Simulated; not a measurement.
Crystal: Ge.

```
Ge
1.0
     1.48805   -2.59469    0.00000
     1.48805    2.59469    0.00000
     0.00000    0.00000    4.72760
Ge
2
Cartesian
  1.4881 0.8643 1.1819
  1.4881 -0.8643 3.5457
```

This isn't the form of Ge at room conditions, which is diamond.

- Program: an electronic-structure code
- Task: relaxation of cell and atoms
- Functional: RPBE
- Dispersion: D3(BJ)
- Potentials or basis: built-in PAW
- Cutoff: 420 eV (not typed: the program's choice for these potentials)
- k mesh: 10 × 10 × 6
- Occupations: fermi-dirac, width 0.05 eV
- Spin: no spin polarisation

At the start: volume 18.25 Å³/atom.

How do energy, volume and symmetry change on relaxing?

It ends after 8 steps and the volume is 15.36 Å³/atom (-15.9 %); space group Cmcm (No. 63, to 0.05 Å).

Step by step:
```
step  energy change (eV)  largest force (eV/Å)  volume (Å³)
   1              0.0000                0.0025        36.51
   2             -0.3013                0.0126        31.81
   3             -0.3196                0.0345        30.29
   4             -0.3253                0.0389        30.78
   5             -0.3260                0.0292        30.80
   6             -0.3273                0.0005        30.75
   7             -0.3273                0.0009        30.72
   8             -0.3259                0.0009        30.72
```

Final structure:
```
Ge
1.0
     1.36886   -2.44883    0.00000
     1.36886    2.44883    0.00000
     0.00000    0.00000    4.58171
Ge
2
Direct
  0.34820 0.65180 0.25000
  0.65180 0.34820 0.75000
```

Caveat: the volume moved by over 15 %; the plane-wave basis is chosen anew once the cell has moved, so the energies of steps on either side of that aren't comparable; pairwise dispersion overbinds metals, which lowers pressure and volume; the PAW data sets come from PBE, with cores solved anew for the run's functional, which leaves a small shift of forces and pressure.

Cost: a run of the RPBE+D3(BJ) cell relaxation behind this (2 atoms in its input) needed 17 s on 2 threads of Arm Neoverse V1, with a peak memory of 0.37 GiB. Launch command: `dft run input.yaml --threads 2 --pin off --max-ram 5632MiB --backend cpu --events-out ev --progress --plain --runs-dir out`. The host was shared, and the program was a development build.
